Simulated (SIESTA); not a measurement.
Crystal: SiO2.

```
Si O
1.0
     4.91656    0.00000    0.00000
    -2.45828    4.25786    0.00000
     0.00000    0.00000    5.43163
Si O
3 6
Direct
  0.46880 0.00000 0.66667
  0.53120 0.53120 0.00000
  0.00000 0.46880 0.33333
  0.73144 0.14454 0.45218
  0.85546 0.58690 0.11885
  0.41310 0.26856 0.78551
  0.26856 0.41310 0.21449
  0.58690 0.85546 0.88115
  0.14454 0.73144 0.54782
```

The cell comes from a database or a generator and needn't be the stable form of this composition.

Program: SIESTA 5.4.2. Alike in all runs: task band structure; no spin polarisation; cell as given; k mesh 6 × 6 × 5; smearing fermi-dirac 0.05 eV; grid cutoff 800 Ry; energy shift 0.003 Ry.

Question: Order these runs on this cell by their pressure, lowest first.
A. level RPBE; potentials or basis PseudoDojo 0.4 standard (PBE files), DZP (energy shift 0.003 Ry)
B. level LDA; potentials or basis PseudoDojo 0.4 standard (LDA files), DZP (energy shift 0.003 Ry)
C. level PW91; potentials or basis PseudoDojo 0.4 standard (PBE files), DZP (energy shift 0.003 Ry)
D. level PBEsol; potentials or basis PseudoDojo 0.4 standard (PBEsol files), DZP (energy shift 0.003 Ry)

Answer: B (-0.8 GPa), D (4.5 GPa), C (7.6 GPa), A (9.2 GPa).

Caveats: the basis of atomic orbitals isn't converged, which shifts pressures, moduli and gaps; the potentials were made for another functional, which shifts forces and pressure (some runs).

Wall times with 9 atoms in the input: PBEsol band structure, 1.9 min; LDA band structure, 1.9 min; RPBE band structure, 2 min; PW91 band structure, 2 min. They ran on one thread of AMD EPYC 7R43 (Zen 3). The times give a sense of scale, and aren't a controlled comparison. The hosts were shared with other jobs.
